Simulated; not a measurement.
This guess for TePt is about to be relaxed.

```
Te Pt
1.0
     3.51437    0.00000    0.00000
     0.00000    3.51437    0.00000
     0.00000    0.00000    4.89346
Te Pt
1 1
Direct
  0.50000 0.50000 0.69728
  0.00000 0.00000 0.54366
```

Theory: DFT PBE, scalar-relativistic, plane waves, PAW. Cutoff 420 eV, Gaussian smearing, Γ-centred meshes. Cell and atoms relax first on a coarse mesh and then on a finer one. In between, the cell is made exact in the group found at 0.06 Å. In metals the finer mesh still leaves noise of several meV/atom or more. The steps can't lower the symmetry of their start. No spin polarisation.

A guess keeps its type if space group and coordination stay and the shape of the cell changes little (axis ratios within about 15 %, angles within 6°); the volume may change.

**Question.** Does it keep its structure type, or change into something else?

**Answer.** It keeps its type. The symmetry stays P4mm (No. 99). The volume per atom shrinks by 5.4 %, from 30.2 to 28.6 Å³. The shortest distance goes from 2.60 Å (Te–Pt) to 2.67 Å (Te–Pt). The ratio c/a of the conventional cell changes by a factor of 0.90. Counting neighbours within 15 % of an atom's shortest distance, the start has Pt 4, Te 4 and the end Pt 4, Te 4.

The zero of energy is the elements' standard structures at the same level; no fitted shifts are applied.

**Question.** At what energy does it end?

**Answer.** +0.10 eV/atom. It can't be a ground state, since the elements alone are lower.

The last run used a 16×16×12 mesh (in the run's order of axes) for its 2-atom cell and Gaussian smearing of 0.10 eV. Weakly bound directions are ill-defined at this level, which has no dispersion term. Spin–orbit coupling, which can matter for Pt and Te, is left out. The reference form of Te is held partly by dispersion forces, which this level lacks. A structure relaxed within its symmetry needn't be a true minimum. Another cell of TePt relaxed alike, in R-3m (a cell as deposited in COD), lies 0.44 eV/atom lower, so this cell isn't the stable form at this level.

Wall-clock times, where recorded: PBE single point (2 atoms), 3.3 s; PBE cell relaxation (4 runs, 2 to 4 atoms), 21 s to 3.9 min each. They ran on one thread of Arm Neoverse V1. Launch command: `dft run input.yaml --threads 1 --pin off --max-ram 2560MiB --backend cpu --events-out ev --progress --plain --runs-dir out`. This isn't a like-for-like benchmark. The hosts were shared with other jobs. The program was a development build.
